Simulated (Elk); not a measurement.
# Momentum density of LuSe (Fm-3m)

```xyz
2
Lattice="0.0000 2.7880 2.7880 2.7880 0.0000 2.7880 2.7880 2.7880 0.0000" Properties=species:S:1:pos:R:3 pbc="T T T"
Lu    0.0000    0.0000    0.0000
Se    2.7880    2.7880    2.7880
```

Computed, not measured; unless marked otherwise by PBEsol, all-electron APW+lo in Elk 11.2.3 with local patches, scalar-relativistic. k mesh 8×8×8, Fermi-Dirac smearing of 0.027 eV, RKmax 7.5. Cell and positions are as listed in the database, not relaxed. The structure is one entry of a database and needn't be the stable phase.

The momentum density of the 41 electrons in bands (cores left out) is summed up to 8 bohr⁻¹ and integrated over planes: J(p) = ∬ ρ(p) d²p⊥, in electrons a cell per bohr⁻¹, impulse approximation, no correlation correction.

**Question.** What are the directional profiles (Cartesian directions)?

**Answer.** 

| p (bohr⁻¹) | J[100] | J[110] | J[111] |
| --- | --- | --- | --- |
| 0.00 | 10.701 | 10.781 | 10.883 |
| 0.25 | 10.270 | 10.336 | 10.376 |
| 0.50 | 9.335 | 9.313 | 9.179 |
| 0.75 | 7.421 | 7.447 | 7.501 |
| 1.00 | 5.485 | 5.358 | 5.267 |
| 1.25 | 4.059 | 3.987 | 3.979 |
| 1.50 | 3.200 | 3.274 | 3.321 |
| 1.75 | 2.806 | 2.833 | 2.817 |
| 2.00 | 2.487 | 2.497 | 2.490 |
| 2.25 | 2.262 | 2.248 | 2.253 |
| 2.50 | 2.061 | 2.063 | 2.061 |
| 2.75 | 1.897 | 1.892 | 1.893 |
| 3.00 | 1.744 | 1.738 | 1.739 |
| 3.25 | 1.589 | 1.593 | 1.591 |
| 3.50 | 1.450 | 1.444 | 1.446 |
| 3.75 | 1.293 | 1.300 | 1.302 |
| 4.00 | 1.157 | 1.163 | 1.161 |

**Question.** How many electrons have |p| along the first direction under 4 bohr⁻¹?

**Answer.** Twice the area under J[100] is 31.64 (the cutoff trims the planes, and the coarse grid in p adds an error of a per cent or so) of 41; the rest lies at higher momentum, in the tails that orthogonality to the cores and any tightly bound shells give, or beyond the cutoff.

Keep in mind: this read-out of Elk was held against a second program or published values on a few crystals only; momentum cutoff trims the tails of tight shells; anisotropy of a metal carries mesh noise.

Run time: a run of the Elk calculation behind this (2 atoms in its input, one SCF iteration) took 67 s of wall time on one thread of Arm Neoverse V2. Launch command: `OMP_NUM_THREADS=1 elk`. The host was shared with other jobs, which can slow a run.
